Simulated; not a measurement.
# SiC with yttrium replacing Si — gradients around a point defect

Defect: yttrium replacing Si, cell charge -1, 32 atoms; a supercell of SiC (wurtzite type, P6_3mc) built from an entry of the Crystallography Open Database (COD), with the ions relaxed around the defect (PBE).

Space group P3m1 (No. 156); a = 6.1520, c = 10.0960 Å, γ = 120.00°.

```csv
site,Wyckoff,site symmetry,x,y,z
Y,1a,3m.,0.0000,0.0000,0.0114
Si2,1a,3m.,0.0000,0.0000,0.4993
Si3,3d,.m.,0.0062,0.5031,0.9968
Si4,3d,.m.,0.9984,0.4992,0.5039
Si9,3d,.m.,0.1684,0.8316,0.2594
Si10,3d,.m.,0.1686,0.8314,0.7489
Si15,1c,3m.,0.6667,0.3333,0.2489
Si16,1c,3m.,0.6667,0.3333,0.7527
C17,1a,3m.,0.0000,0.0000,0.2298
C18,1a,3m.,0.0000,0.0000,0.6884
C19,3d,.m.,0.0019,0.5009,0.1887
C20,3d,.m.,0.9956,0.4978,0.6875
C25,3d,.m.,0.1701,0.8299,0.4452
C26,3d,.m.,0.1840,0.8160,0.9270
C31,1c,3m.,0.6667,0.3333,0.4368
C32,1c,3m.,0.6667,0.3333,0.9403
```

One atom of each set is listed.

The numbers come from a DFT calculation (PBE, plane waves and PAW, scalar-relativistic, 420 eV cutoff, Γ-centred 4×4×2 k-points, Fermi–Dirac smearing 0.01 eV, cell charge -1).

V_zz is the principal component of the electric field gradient with the largest magnitude, and η = (V_xx − V_yy)/V_zz.

The last gradient column comes from a run on the pure host: its own cell of 4 atoms at the same lattice, PBE, 12×12×7 k-points, ions relaxed with PBE. Small differences can come from the two k-meshes. Its pressure is 3 GPa.

(1) What gradients do the nuclei at and around the defect feel?

## Answers

(1) The run is not spin-polarised.

| site | atoms alike | distance (Å) | V_zz (10²¹ V/m²) | η | V_zz (η) in the pure host |
| --- | --- | --- | --- | --- | --- |
| Y | 1 | 0.00 | -6.29 | 0.00 | Si 0.34 (0.00) |
| C26 | 3 | 2.14 | -2.79 | 0.04 | 0.20 (0.00) |
| C17 | 1 | 2.21 | -2.74 | 0.00 | 0.20 (0.00) |
| Si3 | 3 | 3.08 | 2.81 | 0.13 | 0.34 (0.00) |
| Si9 | 3 | 3.08 | 1.37 | 1.00 | 0.34 (0.00) |
| Si10 | 3 | 3.20 | -1.54 | 0.32 | 0.34 (0.00) |
| C31 | 1 | 5.57 | 0.13 | 0.00 | 0.20 (0.00) |
| Si4 | 3 | 5.85 | -0.62 | 0.46 | 0.34 (0.00) |

The nearest sites are listed, then the nearest (where missing) and the farthest of each element: 8 of 16 sites, with |V_zz| up to 0.95 on the others.

Against the pure host, among the host's own atoms, the gradient tensor moves most on C17 at 2.21 Å, by 2.94 along its most changed direction (V_zz from 0.20 to -2.74); on Si4, the farthest listed (5.85 Å), it moves by 0.93. On C26 and Si9 the largest value lies along another axis than in the host, so the two V_zz can't be compared directly. On C17, Si10 and Si4 the defect's part outweighs the host's, and V_zz turns sign along the same axis.

The impurity has 4 C at 2.14–2.21 Å; also 1 C at 3.26 Å.

The defect repeats with the cell of 32 atoms, so it feels its images. Si3, C31 and Si4 lie about as near to a second image as to the first, so V_zz and η there (zeros too) aren't those beside a lone defect. The relaxation keeps the site symmetry 3m of the start, so the impurity can move only along its axis; a start off the site could end lower. A uniform background compensates the cell's charge. Without spin–orbit coupling (the program notes it for Y) the gradients can shift by some per cent, and by up to a factor of two, as the program warns. The cell keeps the host's lattice, and with the defect in it the PBE pressure is 11 GPa (in a charged cell this depends on the convention for the mean potential). Where η is near 1 the sign of V_zz means little.

Of two timed runs behind this (inputs of 4 to 32 atoms), the shorter took 25 s of wall time and the longer 40 s, on one thread of AMD EPYC 9R45 (Zen 5) or Arm Neoverse N1. Launch command: `dft run input.yaml --threads 1 --pin off --max-ram 3072MiB --backend cpu --events-out ev --progress --plain --runs-dir out`. The machines were shared with other jobs. The program was a development build.
